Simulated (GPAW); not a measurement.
# AlAs (F-43m) in GPAW: notebook

The runs below take AlAs through band structure, equation of state, with PBE.

Everything below comes from runs of GPAW 26.7.0. Logs are shortened: lines on timing, memory, paths and dates and some standing lists are left out, and cuts for length are marked. The log counts tension as positive stress, the text compression.

## 1. The structure

The structure is cubic, space group F-43m (No. 216). The conventional cell has a = 5.661 Å, b = 5.661 Å, c = 5.661 Å, α = 90.00°, β = 90.00°, γ = 90.00°. As (site symmetry -43m) is surrounded by 4 Al at 2.45 Å. Al (site symmetry -43m) has 4 As at 2.45 Å as nearest neighbours.

## 2. Band structure, PBE

File run.py:

```python
from ase import Atoms
from ase.dft.bandgap import bandgap
from ase.io import write
from gpaw import GPAW

atoms = Atoms(['As', 'Al'],
              cell=[[0.0, 2.8304, 2.8304],
                    [2.8304, 0.0, 2.8304],
                    [2.8304, 2.8304, 0.0]],
              scaled_positions=[[0.75, 0.75, 0.75],
                                [0.0, 0.0, 0.0]],
              pbc=True)

calc = GPAW(mode='lcao',
            h=0.16,
            basis='sz(dzp)',
            xc='PBE',
            kpts={'size': (8, 8, 8), 'gamma': True},
            occupations={'name': 'fermi-dirac', 'width': 0.05},
            convergence={'density': 1e-05, 'energy': 1e-05},
            maxiter=150,
            txt='gpaw.txt')
atoms.calc = calc
energy = atoms.get_potential_energy()
forces = atoms.get_forces()
calc.write('gs.gpw')
write('result.traj', atoms)
print(f'Energy: {energy:.6f} eV')
print('Forces (eV/A):')
print(forces.round(4))
print('Fermi level:', round(calc.get_fermi_level(), 4), 'eV')
print(f'Gap: {bandgap(calc)[0]:.4f} eV, direct: {bandgap(calc, direct=True)[0]:.4f} eV')

path = atoms.cell.bandpath('GXWKGLUWLK,UX', npoints=100, eps=1e-4)
bs_calc = calc.fixed_density(kpts=path, symmetry='off', txt='bands.txt')
bs = bs_calc.band_structure()
bs.write('bs.json')
print(f'Gap on the path: {bandgap(bs_calc)[0]:.4f} eV')
```

Potentials or basis: GPAW PAW data sets (gpaw-data 1.2.1), lcao:sz(dzp).

Run with:

```console
$ OMP_NUM_THREADS=1 python run.py
```

gpaw.txt:

```text
__  _  _
 | _ |_)|_||  |
 |__||  | ||/\| - 26.7.0

Input parameters:
  mode=LCAO(),
  basis={'default': 'sz(dzp)'},
  convergence={'density': 1e-05, 'energy': 1e-05},
  h=0.16,
  kpts=MonkhorstPack(size=(8, 8, 8), gamma=True),
  maxiter=150,
  occupations=Occupations(name='fermi-dirac', width=0.05),
  xc=XC(name='PBE')

                    As

       Al

Atoms  # Å, Bohr magnetons
|   | symbol |        x |        y |        z |    initial magnetic moments |
|---|--------|----------|----------|----------|-----------------------------|
| 0 |     As | 4.245600 | 4.245600 | 4.245600 | ( 0.0000,  0.0000,  0.0000) |
| 1 |     Al | 0.000000 | 0.000000 | 0.000000 | ( 0.0000,  0.0000,  0.0000) |

Unit cell  # Å
| periodic |        x |        y |        z |  lengths |    angles |
|----------|----------|----------|----------|----------|-----------|
|      yes | 0.000000 | 2.830400 | 2.830400 | 4.002790 | 60.000000 |
|      yes | 2.830400 | 0.000000 | 2.830400 | 4.002790 | 60.000000 |
|      yes | 2.830400 | 2.830400 | 0.000000 | 4.002790 | 60.000000 |

Number of symmetries: 24
Symmetry operations  # r_c * U_cc + t_c -> r_c
|    | kind |            matrix            |
|----|------|------------------------------|
|  0 |  E   |  1, 0, 0,  0, 1, 0,  0, 0, 1 |
|  1 |  σ   |  1, 0, 0,  0, 0, 1,  0, 1, 0 |
|  2 |  σ   |  1, 0,-1,  0, 1,-1,  0, 0,-1 |
|  3 |  C3  |  1, 0,-1,  0, 0,-1,  0, 1,-1 |
|  4 |  C3  |  1,-1, 0,  0,-1, 1,  0,-1, 0 |
|  5 |  σ   |  1,-1, 0,  0,-1, 0,  0,-1, 1 |
|  6 |  σ   |  0, 1, 0,  1, 0, 0,  0, 0, 1 |
|  7 |  C3  |  0, 1, 0,  0, 0, 1,  1, 0, 0 |
|  8 |  C2  |  0, 1,-1,  1, 0,-1,  0, 0,-1 |
|  9 |  S4  |  0, 1,-1,  0, 0,-1,  1, 0,-1 |
| 10 |  C3  |  0, 0, 1,  1, 0, 0,  0, 1, 0 |
| 11 |  σ   |  0, 0, 1,  0, 1, 0,  1, 0, 0 |
| 12 |  S4  |  0, 0,-1,  1, 0,-1,  0, 1,-1 |
| 13 |  C3  |  0, 0,-1,  0, 1,-1,  1, 0,-1 |
| 14 |  S4  |  0,-1, 1,  1,-1, 0,  0,-1, 0 |
| 15 |  C2  |  0,-1, 1,  0,-1, 0,  1,-1, 0 |
| 16 |  C3  |  0,-1, 0,  1,-1, 0,  0,-1, 1 |
| 17 |  S4  |  0,-1, 0,  0,-1, 1,  1,-1, 0 |
| 18 |  S4  | -1, 1, 0, -1, 0, 1, -1, 0, 0 |
| 19 |  C3  | -1, 1, 0, -1, 0, 0, -1, 0, 1 |
| 20 |  C3  | -1, 0, 1, -1, 1, 0, -1, 0, 0 |
| 21 |  S4  | -1, 0, 1, -1, 0, 0, -1, 1, 0 |
| 22 |  σ   | -1, 0, 0, -1, 1, 0, -1, 0, 1 |
| 23 |  C2  | -1, 0, 0, -1, 0, 1, -1, 1, 0 |

BZ-sampling:
  Number of BZ points: 512
  Number of IBZ points: 29

  Monkhorst-Pack size: [8, 8, 8]
  Monkhorst-Pack shift: [0.0625, 0.0625, 0.0625]

K-points  # in reciprocal-cell coordinates
|     |                                coordinates |     weight |
|-----|--------------------------------------------|------------|
|   0 | (  0.00000000,   0.00000000,   0.00000000) | 0.00195312 |
|   1 | (  0.12500000,   0.12500000,   0.00000000) | 0.01171875 |
|   2 | (  0.12500000,   0.12500000,   0.12500000) | 0.01562500 |
|   3 | (  0.25000000,   0.12500000,   0.12500000) | 0.02343750 |
|   4 | (  0.25000000,   0.25000000,   0.00000000) | 0.01171875 |
|   5 | (  0.25000000,   0.25000000,   0.12500000) | 0.04687500 |
|   6 | (  0.25000000,   0.25000000,   0.25000000) | 0.01562500 |
|   7 | (  0.37500000,   0.25000000,  -0.37500000) | 0.04687500 |
|   8 | (  0.37500000,   0.25000000,   0.12500000) | 0.04687500 |
|   9 | (  0.37500000,   0.25000000,   0.25000000) | 0.04687500 |
| ... |                                            |            |
|  28 | (  0.50000000,   0.50000000,   0.50000000) | 0.00781250 |

basis functions: 8
Spin-components: 1 (collinear spins)
Bands:           8
Projectors:      10
Spin-degeneracy: 2
Datatype:        <class 'complex'>

Parallelization:
  kpt:    1
  domain: 1
  band:   1

Density:
  Valence electrons: 8.0
  Components: 1
  Grid points: [20 20 20]
  Charge: 0.0  # |e|

Potential:
  Grid points: [20 20 20]

species:
  As:
    name:    Arsenic
    Z:       33.0
    valence: 5
    core:    28
    charge:  0.0  # [|e|]
    compensation charges:
      type: gauss
      rc: 0.33  # [Å]
      lmax: 2
    cutoffs:
      filter: 1.87  # [Å]
      core: 2.96  # [Å]
    projectors
    | kind |    occ | energy [eV] | rcut [Å] |
    |------|--------|-------------|----------|
    |   4s |  2.000 |     -14.487 |    1.058 |
    |   4p |  3.000 |      -5.196 |    1.058 |
    |    s |        |      12.725 |    1.058 |
    |    p |        |      22.016 |    1.058 |
    |    d |        |       0.000 |    1.058 |

    LCAO basis set for As:
      Name: sz(dzp)
      File: <dir>
      Number of radial functions: 2
      Number of spherical harmonics: 4
        l=0, rc=6.1250 Bohr: 4s-sz confined orbital
        l=1, rc=7.9531 Bohr: 4p-sz confined orbital
      Number of RI-basis functions 0

[... 79 lines left out ...]
|    | kind |            matrix            |
|----|------|------------------------------|
|  0 |  E   |  1, 0, 0,  0, 1, 0,  0, 0, 1 |
|  1 |  σ   |  1, 0, 0,  0, 0, 1,  0, 1, 0 |
|  2 |  σ   |  1, 0,-1,  0, 1,-1,  0, 0,-1 |
|  3 |  C3  |  1, 0,-1,  0, 0,-1,  0, 1,-1 |
|  4 |  C3  |  1,-1, 0,  0,-1, 1,  0,-1, 0 |
|  5 |  σ   |  1,-1, 0,  0,-1, 0,  0,-1, 1 |
|  6 |  σ   |  0, 1, 0,  1, 0, 0,  0, 0, 1 |
|  7 |  C3  |  0, 1, 0,  0, 0, 1,  1, 0, 0 |
|  8 |  C2  |  0, 1,-1,  1, 0,-1,  0, 0,-1 |
|  9 |  S4  |  0, 1,-1,  0, 0,-1,  1, 0,-1 |
| 10 |  C3  |  0, 0, 1,  1, 0, 0,  0, 1, 0 |
| 11 |  σ   |  0, 0, 1,  0, 1, 0,  1, 0, 0 |
| 12 |  S4  |  0, 0,-1,  1, 0,-1,  0, 1,-1 |
| 13 |  C3  |  0, 0,-1,  0, 1,-1,  1, 0,-1 |
| 14 |  S4  |  0,-1, 1,  1,-1, 0,  0,-1, 0 |
| 15 |  C2  |  0,-1, 1,  0,-1, 0,  1,-1, 0 |
| 16 |  C3  |  0,-1, 0,  1,-1, 0,  0,-1, 1 |
| 17 |  S4  |  0,-1, 0,  0,-1, 1,  1,-1, 0 |
| 18 |  S4  | -1, 1, 0, -1, 0, 1, -1, 0, 0 |
| 19 |  C3  | -1, 1, 0, -1, 0, 0, -1, 0, 1 |
| 20 |  C3  | -1, 0, 1, -1, 1, 0, -1, 0, 0 |
| 21 |  S4  | -1, 0, 1, -1, 0, 0, -1, 1, 0 |
| 22 |  σ   | -1, 0, 0, -1, 1, 0, -1, 0, 1 |
| 23 |  C2  | -1, 0, 0, -1, 0, 1, -1, 1, 0 |

BZ-sampling:
  Number of BZ points: 512
  Number of IBZ points: 29

  Monkhorst-Pack size: [8, 8, 8]
  Monkhorst-Pack shift: [0.0625, 0.0625, 0.0625]

K-points  # in reciprocal-cell coordinates
|     |                                coordinates |     weight |
|-----|--------------------------------------------|------------|
|   0 | (  0.00000000,   0.00000000,   0.00000000) | 0.00195312 |
|   1 | (  0.12500000,   0.12500000,   0.00000000) | 0.01171875 |
|   2 | (  0.12500000,   0.12500000,   0.12500000) | 0.01562500 |
|   3 | (  0.25000000,   0.12500000,   0.12500000) | 0.02343750 |
|   4 | (  0.25000000,   0.25000000,   0.00000000) | 0.01171875 |
|   5 | (  0.25000000,   0.25000000,   0.12500000) | 0.04687500 |
|   6 | (  0.25000000,   0.25000000,   0.25000000) | 0.01562500 |
|   7 | (  0.37500000,   0.25000000,  -0.37500000) | 0.04687500 |
|   8 | (  0.37500000,   0.25000000,   0.12500000) | 0.04687500 |
|   9 | (  0.37500000,   0.25000000,   0.25000000) | 0.04687500 |
| ... |                                            |            |
|  28 | (  0.50000000,   0.50000000,   0.50000000) | 0.00781250 |

basis functions: 8
Spin-components: 1 (collinear spins)
Bands:           8
Projectors:      10
Spin-degeneracy: 2
Datatype:        <class 'complex'>

Parallelization:
  kpt:    1
  domain: 1
  band:   1

Density:
  Valence electrons: 8.0
  Components: 1
  Grid points: [20 20 20]
  Charge: 0.0  # |e|

Potential:
  Grid points: [20 20 20]

species:
  As:
    name:    Arsenic
    Z:       33.0
    valence: 5
    core:    28
    charge:  0.0  # [|e|]
    compensation charges:
      type: gauss
      rc: 0.33  # [Å]
      lmax: 2
    cutoffs:
      filter: 1.87  # [Å]
      core: 2.96  # [Å]
    projectors
    | kind |    occ | energy [eV] | rcut [Å] |
    |------|--------|-------------|----------|
    |   4s |  2.000 |     -14.487 |    1.058 |
    |   4p |  3.000 |      -5.196 |    1.058 |
    |    s |        |      12.725 |    1.058 |
    |    p |        |      22.016 |    1.058 |
    |    d |        |       0.000 |    1.058 |

    LCAO basis set for As:
      Name: sz(dzp)
      File: <dir>
      Number of radial functions: 2
      Number of spherical harmonics: 4
        l=0, rc=6.1250 Bohr: 4s-sz confined orbital
        l=1, rc=7.9531 Bohr: 4p-sz confined orbital
      Number of RI-basis functions 0

  Al:
    name:    Aluminium
    Z:       13.0
    valence: 3
    core:    10
    charge:  0.0  # [|e|]
    compensation charges:
      type: gauss
      rc: 0.34  # [Å]
      lmax: 2
    cutoffs:
      filter: 1.91  # [Å]
      core: 2.36  # [Å]
    projectors
    | kind |    occ | energy [eV] | rcut [Å] |
    |------|--------|-------------|----------|
    |   3s |  2.000 |      -7.753 |    1.085 |
    |   3p |  1.000 |      -2.712 |    1.085 |
    |    s |        |      19.459 |    1.085 |
    |    p |        |      24.499 |    1.085 |
    |    d |        |       0.000 |    1.085 |

    LCAO basis set for Al:
      Name: sz(dzp)
      File: <dir>
      Number of radial functions: 2
      Number of spherical harmonics: 4
        l=0, rc=7.8750 Bohr: 3s-sz confined orbital
        l=1, rc=10.4219 Bohr: 3p-sz confined orbital
      Number of RI-basis functions 0

Reference energy: -68106.396865  # eV

eigensolver:
  <gpaw.new.lcao.eigensolver.LCAOEigensolver object>
density mixing:
  MSR1-Mixer
  Pratt-step length: 0.05
  Maximum mixing coefficient: 0.75
  Old densities: 10
  SVD Regularization: 0.005
  Good broyden scale: 1.0
  Trust region scale: 1.0
  Backstep threshold: 4.0
  History deletion threshold: 6.0
  Fourier metric: weight=20.0, sigma=0.015

occupation numbers:
  Fermi-Dirac:
    width: 0.0500  # eV

FastPoissonSolver using
    Stencil: 12*3+1=37 point O(h^6) finite-difference Laplacian
    FFT axes: [np.int64(0), np.int64(1), np.int64(2)]
    FST axes: []

xc functional:
  name: PBE with 2 nearest neighbor stencil
interpolation: tri-quintic # 5. degree polynomial

convergence criteria:
- Maximum integral of absolute [dens]ity change: 1e-05 electrons / valence electron
- Maximum [total energy] change in last 3 cyles: 1e-05 eV / valence electron
- Maximum integral of absolute [eigenst]ate change: 4e-08 eV^2 / valence electron
maximum number of iterations: 150

SCF iterations
|iter     | |      energy | eigst |  dens |
|---------|-|-------------|-------|-------|
|iter:   1| |   -8.426924 |      c|       |
|iter:   2| |   -8.408130 |      c| -0.98 |
|iter:   3| |   -8.325379 |      c| -1.01 |
|iter:   4| |   -8.325110 |      c| -1.65 |
|iter:   5| |   -8.325108 |      c| -2.14 |
|iter:   6| |   -8.325108c|      c| -3.70 |
|iter:   7| |   -8.325108c|      c| -4.13 |
|iter:   8| |   -8.325108c|      c| -6.21c|

Converged in 8 steps
Energy contributions relative to reference atoms: (reference = -68106.396865)

Energy contributions:
  Kinetic:          17.301524
  Coulomb:         -15.150666
  Zero:              0.014698
  External:          0.000000
  Xc:              -10.490665
  Entropy:          -0.000000
  Spinorbit:         0.000000
  ----------------------------
  Free energy:      -8.325108
  Extrapolated:     -8.325108

dipole moment: (-6.101418, -6.101418, -6.101418)  # |e|*Ang

Fermi level: 5.351
Eigenvalues  # (at kpt = [0.000, 0.000, 0.000])
| band index |      eig [eV] | occ [0-2] |
|------------|---------------|-----------|
|          0 |        -7.770 |     2.000 |
|          1 |         4.435 |     2.000 |
|          2 |         4.435 |     2.000 |
|          3 |         4.435 |     2.000 |
|          4 |         6.171 |     0.000 |
|          5 |         8.865 |     0.000 |
|          6 |         8.865 |     0.000 |
|          7 |         8.865 |     0.000 |

Gap: 1.736 eV
Transition (v -> c):
  (s=0, k=0, n=3, [0.00, 0.00, 0.00]) -> (s=0, k=0, n=4, [0.00, 0.00, 0.00])
No difference between direct/indirect transitions

Forces  # eV/Ang
|        x |        y |        z |
|----------|----------|----------|
| -0.00000 | -0.00000 |  0.00000 |  # As   0
|  0.00000 |  0.00000 | -0.00000 |  # Al   1

# Writing to gs.gpw (mode='')
```

Run time: 19 s. Hardware: 1 thread of Intel Xeon 6975P-C (Granite Rapids), shared host; peak memory 0.16 GiB.

The run converged, but some of its settings lie outside the range that counts as converged, so its numbers aren't taken as properties of the crystal.

Results:

```
Free energy             : -8.3251 eV
Band gap on the k mesh  : 1.74 eV, direct
Band gap along the path : 1.74 eV, direct
```

Caveat: the real-space grid adds noise to forces; the basis of atomic orbitals isn't converged, which shifts pressures, moduli and gaps.

## 3. Equation of state, PBE

File run.py:

```python
from ase import Atoms
from ase.eos import EquationOfState
from ase.io import Trajectory
from ase.units import GPa
from gpaw import GPAW

atoms = Atoms(['As', 'Al'],
              cell=[[0.0, 2.8304, 2.8304],
                    [2.8304, 0.0, 2.8304],
                    [2.8304, 2.8304, 0.0]],
              scaled_positions=[[0.75, 0.75, 0.75],
                                [0.0, 0.0, 0.0]],
              pbc=True)

traj = Trajectory('eos.traj', 'w')
volumes, energies = [], []
for x in [0.94, 0.96, 0.98, 1.0, 1.02, 1.04, 1.06]:
    a = atoms.copy()
    a.set_cell(atoms.cell * x**(1 / 3), scale_atoms=True)
    calc = GPAW(mode='lcao',
                h=0.18,
                basis='szp(dzp)',
                xc='PBE',
                kpts={'size': (8, 8, 8), 'gamma': True},
                occupations={'name': 'fermi-dirac', 'width': 0.05},
                convergence={'density': 1e-05, 'energy': 1e-05},
                maxiter=150,
                txt=f'eos-{x:.2f}.txt')
    a.calc = calc
    energies.append(a.get_potential_energy(force_consistent=True))
    volumes.append(a.get_volume())
    calc.write(f'eos-{x:.2f}.gpw')
    traj.write(a)
    print(f'{x:.2f} {volumes[-1]:10.4f} A^3 {energies[-1]:14.6f} eV', flush=True)

v0, e0, B = EquationOfState(volumes, energies, eos='birchmurnaghan').fit()
print(f'V0 = {v0:.4f} A^3, E0 = {e0:.6f} eV, B0 = {B / GPa:.2f} GPa')
```

Potentials or basis: GPAW PAW data sets (gpaw-data 1.2.1), lcao:szp(dzp).

Run with:

```console
$ OMP_NUM_THREADS=1 python run.py
```

Wall time 4.1 min (1 thread of Intel Xeon 6975P-C (Granite Rapids), shared host); peak memory 0.21 GiB.

The run converged, but some of its settings lie outside the range that counts as converged, so its numbers aren't taken as properties of the crystal.

Results:

```yaml
Equilibrium_volume: "23.92 Å³/atom (rough: see the caveat)"
Bulk_modulus: 92 GPa (rough)
```

Caveat: the energies scatter about the fit; the fit is doubtful: noisy points or a state that changes with volume; the real-space grid adds noise to forces; the basis of atomic orbitals isn't converged, which shifts pressures, moduli and gaps.
